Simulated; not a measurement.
VIr:

```
Ir V
1.0
     2.76974    0.00000    0.00000
     0.00000    2.76974    0.00000
     0.00000    0.00000    3.65100
Ir V
1 1
Direct
  0.00000 0.00000 0.00000
  0.50000 0.50000 0.50000
```

```yaml
Program: an electronic-structure code
Task: relaxation of cell and atoms
Functional: PBEsol
Potentials_or_basis: all-electron LAPW, scalar-relativistic
Basis_error_allowed: 0.001 eV/atom
k_mesh: 7 × 7 × 5
Occupations: fermi-dirac, width 0.05 eV
Spin: collinear spin, ferromagnetic start
Starting_moments: "[0.6, 2.0] μB"
```

At the start: volume 14.00 Å³/atom.

How do energy, volume and symmetry change on relaxing?

Over 4 steps the energy falls by 19.6 meV/atom and the volume is 13.46 Å³/atom (-3.9 %); space group P4/mmm (No. 123, to 0.05 Å); moment 0.00 μB per cell.

Step by step:
```tsv
step	energy change (eV)	largest force (eV/Å)	volume (Å³)
1	0.0000	0.0000	28.01
2	-0.0390	0.0000	26.99
3	-0.0393	0.0000	26.92
4	-0.0393	0.0000	26.92
```

Final structure:
```
Ir V
1.0
     2.72667    0.00000    0.00000
     0.00000    2.72667    0.00000
     0.00000    0.00000    3.62036
Ir V
1 1
Cartesian
  0.0000 0.0000 0.0000
  1.3633 1.3633 1.8102
```

Caveat: the k mesh is thin for a metal, which can move the energy by tens of meV per atom; the starting moments weren't kept.

Cost: the PBEsol cell relaxation behind this (2 atoms in its input) took 75 s (wall time) on 2 threads of Arm Neoverse V1, with a peak memory of 0.47 GiB. Command: `dft run input.yaml --threads 2 --pin off --max-ram 6144MiB --backend cpu --events-out ev --progress --plain --runs-dir out`. The host was shared, so the time is rough. The program was a development build.
